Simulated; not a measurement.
WO3:

```
W O
1.0
     5.30310    0.00000    0.00000
     0.00000    5.30310    0.00000
     0.00000    0.00000    3.93480
W O
2 6
Direct
  0.00000 0.50000 0.06640
  0.50000 0.00000 0.93360
  0.00000 0.50000 0.50600
  0.50000 0.00000 0.49400
  0.25000 0.25000 0.00000
  0.75000 0.25000 0.00000
  0.75000 0.75000 0.00000
  0.25000 0.75000 0.00000
```

| Property | Result |
| --- | --- |
| Program | unnamed code |
| Task | relaxation of cell and atoms |
| Functional | PBE |
| Potentials or basis | built-in PAW |
| Cutoff | 420 eV (not typed: the program's choice for these potentials) |
| k mesh | 5 × 5 × 7 |
| Occupations | fermi-dirac, width 0.05 eV |
| Spin | no spin polarisation |

At the start: volume 13.83 Å³/atom.

Task: Where does the relaxation end?

Result: It ends after 11 steps and the volume is 14.33 Å³/atom (+3.6 %); space group P4/nmm (No. 129, to 0.05 Å).

Step by step:
| step | energy change (eV) | largest force (eV/Å) | volume (Å³) |
| --- | --- | --- | --- |
| 1 | 0.0000 | 1.0596 | 110.66 |
| 2 | -0.0708 | 0.0210 | 114.46 |
| 3 | -0.0724 | 0.0239 | 114.22 |
| 4 | -0.0726 | 0.0298 | 114.20 |
| 5 | -0.0725 | 0.0075 | 114.25 |
| 6 | -0.0723 | 0.0000 | 114.31 |
| 7 | -0.0903 | 0.0005 | 114.31 |
| 8 | -0.0896 | 0.0049 | 114.55 |
| 9 | -0.0904 | 0.0051 | 114.55 |
| 10 | -0.0902 | 0.0006 | 114.61 |
| 11 | -0.0904 | 0.0006 | 114.61 |

Final structure:
```xyz
8
Lattice="5.3430 0.0000 0.0000 0.0000 5.3430 0.0000 0.0000 0.0000 4.0148" Properties=species:S:1:pos:R:3 pbc="T T T"
W     0.0000    2.6715    0.2756
W     2.6715    0.0000    3.7392
O     0.0000    2.6715    2.0273
O     2.6715    0.0000    1.9875
O     1.3358    1.3358    0.0000
O     4.0073    1.3358    0.0000
O     4.0073    4.0073    0.0000
O     1.3358    4.0073    0.0000
```

Caveat: the plane-wave basis is chosen anew once the cell has moved, so the energies of steps on either side of that aren't comparable; the pressure holds a Pulay correction of +0.6 GPa for the finite cutoff.

Time and hardware: the PBE cell relaxation behind this (8 atoms in its input) took 20 s on 4 threads of Arm Neoverse V2, with a peak memory of 0.47 GiB. The command was `dft run input.yaml --threads 4 --pin off --max-ram 11264MiB --backend cpu --events-out ev --progress --plain --runs-dir out`. The host was shared with other jobs. The program was a development build.
